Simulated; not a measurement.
**Ba2SiO4: a single-point run**

Wanted: field gradients for Ba2SiO4.

Method: DFT, PBE, plane-wave PAW, default files, scalar-relativistic.

**1. The system as given**

The structure is orthorhombic, space group Pnma (No. 62). Conventional cell: a = 6.010 Å, b = 4.618 Å, c = 8.180 Å, α = 90.00°, β = 90.00°, γ = 90.00°. Ba (site symmetry m) has 8 O at 2.13 to 2.57 Å and 3 Si at 2.50 to 2.57 Å as nearest neighbours. Ba (site symmetry m) has 9 O at 1.86 to 2.58 Å and 1 Si at 2.69 Å as nearest neighbours. Around Si (site symmetry m) lie 4 O at 1.29 to 1.34 Å. Around O (site symmetry m) lie 1 Si at 1.29 Å. O (site symmetry m) has 1 Si at 1.34 Å and 1 Ba at 1.86 Å as nearest neighbours. Around O (site symmetry 1) lie 1 Si at 1.29 Å.

As a file:

```cif
data_structure
_symmetry_space_group_name_H-M 'Pnma'
_symmetry_Int_Tables_number 62
_cell_length_a 6.0104
_cell_length_b 4.6176
_cell_length_c 8.1800
_cell_angle_alpha 90.000
_cell_angle_beta 90.000
_cell_angle_gamma 90.000
_cell_volume 227.02
loop_
_atom_site_label
_atom_site_type_symbol
_atom_site_symmetry_multiplicity
_atom_site_Wyckoff_symbol
_atom_site_fract_x
_atom_site_fract_y
_atom_site_fract_z
_atom_site_occupancy
Ba1 Ba 4 c 0.82320 0.75000 0.07610 1
Ba2 Ba 4 c 0.01230 0.75000 0.70460 1
Si1 Si 4 c 0.73760 0.75000 0.44450 1
O1 O 4 c 0.95120 0.75000 0.43220 1
O2 O 4 c 0.67640 0.75000 0.60190 1
O3 O 8 d 0.64770 0.96760 0.37150 1
```

**2. The run**

input.yaml

```yaml
crystal:
  lattice:
    - [6.0104, 0.0, 0.0]
    - [0.0, 4.6176, 0.0]
    - [0.0, 0.0, 8.18]
  atoms:
    - { symbol: Ba, position: [0.8232, 0.75, 0.0761] }
    - { symbol: Ba, position: [0.3232, 0.75, 0.4239] }
    - { symbol: Ba, position: [0.1768, 0.25, 0.9239] }
    - { symbol: Ba, position: [0.6768, 0.25, 0.5761] }
    - { symbol: Ba, position: [0.0123, 0.75, 0.7046] }
    - { symbol: Ba, position: [0.5123, 0.75, 0.7954] }
    - { symbol: Ba, position: [0.9877, 0.25, 0.2954] }
    - { symbol: Ba, position: [0.4877, 0.25, 0.2046] }
    - { symbol: Si, position: [0.7376, 0.75, 0.4445] }
    - { symbol: Si, position: [0.2376, 0.75, 0.0555] }
    - { symbol: Si, position: [0.2624, 0.25, 0.5555] }
    - { symbol: Si, position: [0.7624, 0.25, 0.9445] }
    - { symbol: O, position: [0.9512, 0.75, 0.4322] }
    - { symbol: O, position: [0.4512, 0.75, 0.0678] }
    - { symbol: O, position: [0.0488, 0.25, 0.5678] }
    - { symbol: O, position: [0.5488, 0.25, 0.9322] }
    - { symbol: O, position: [0.6764, 0.75, 0.6019] }
    - { symbol: O, position: [0.1764, 0.75, 0.8981] }
    - { symbol: O, position: [0.3236, 0.25, 0.3981] }
    - { symbol: O, position: [0.8236, 0.25, 0.1019] }
    - { symbol: O, position: [0.6477, 0.9676, 0.3715] }
    - { symbol: O, position: [0.1477, 0.5324, 0.1285] }
    - { symbol: O, position: [0.3523, 0.4676, 0.6285] }
    - { symbol: O, position: [0.8523, 0.0324, 0.8715] }
    - { symbol: O, position: [0.3523, 0.0324, 0.6285] }
    - { symbol: O, position: [0.8523, 0.4676, 0.8715] }
    - { symbol: O, position: [0.6477, 0.5324, 0.3715] }
    - { symbol: O, position: [0.1477, 0.9676, 0.1285] }
kpoints:
  mp_grid: { grid: [3, 4, 3] }
scf:
  occupations: { method: fermi_dirac, width: 0.02 }
  max_iter: 80
hamiltonian:
  xc: pbe
  pseudopotentials: { kind: paw }
output:
  forces: true
  stress: true
  populations: true
  efg:
    quadrupole_moments_barn: { Ba: 0.236, O: -0.02558 }
    contact_densities: true
```

On the command line:

```sh
$ dft run input.yaml --threads 1 --pin off --max-ram 3072MiB --backend cpu --events-out ev --progress --plain --runs-dir out
```

Q: Will this input give a usable result? If not, why, and what should change?

This run ends as converged, with warnings (gradients without spin orbit). It gives a pressure of 359 GPa and a largest force of 26.8 eV/Å, which is large; a structure far from rest gives such values too, whatever the setting.

All distances are much too short, so cores begin to overlap. The shortest distance in the input is 1.29 Å, between atoms 11 (Si) and 23 (O).

What to do: use the intended lattice or bond lengths.

Of two timed runs behind this (inputs of 28 atoms), the shorter took 36 s of wall time and the longer 67 s, on one thread of Intel Xeon Platinum 8259CL (Skylake/Cascade Lake). The hosts were shared, so the times are rough. The program was a development build.
